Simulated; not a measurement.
Space group R3m:H (No. 160). a = 4.059 Å, b = 4.059 Å, c = 10.513 Å, α = 90.00°, β = 90.00°, γ = 120.00°
| atom | site | symmetry | x | y | z |
| --- | --- | --- | --- | --- | --- |
| Sb | 3a | 3m | 0.6667 | 0.3333 | 0.0993 |
| As | 3a | 3m | 0.0000 | 0.0000 | 0.2340 |

Equation of state of this SbAs structure (not necessarily the ground state), with shape and atoms relaxed at each volume where symmetry leaves them free. It has no gap at any of these volumes. Computed with an electronic-structure code, DFT PBE+D3(BJ), scalar-relativistic, plane waves, PAW.

Plane waves to 420 eV, a k mesh through Γ of 12×12×12 on the computed 2-atom cell and Gaussian smearing (0.10 eV); no spin polarisation.

| V (Å³/atom) | E − E(largest V) (meV/atom) | P (GPa) |
| --- | --- | --- |
| 22.002 | 44.73 | 9.01 |
| 22.752 | 9.24 | 6.10 |
| 23.502 | -13.78 | 3.68 |
| 24.252 | -26.16 | 1.64 |
| 25.003 | -29.87 | 0.01 |
| 25.753 | -26.63 | -1.37 |
| 26.503 | -17.90 | -2.41 |
| 27.503 | 0.00 | -3.37 |

Task: Fit a third-order Birch–Murnaghan equation to E(V).

Result: V0 = 25.01 Å³/atom, B0 = 49 GPa, B0' = 6.2.

Spin-orbit coupling is left out, which matters for the bands of heavy elements.

Wall times with 2 atoms in the input, where recorded: PBE+D3(BJ) cell relaxation, 33 s on 2 threads of Intel Xeon 6975P-C (Granite Rapids); PBE+D3(BJ) fixed-volume relaxation (7 runs), 61 to 95 s each on one thread of Arm Neoverse V2. Each time covers all that its run computed. The hosts were shared, and the program was a development build.
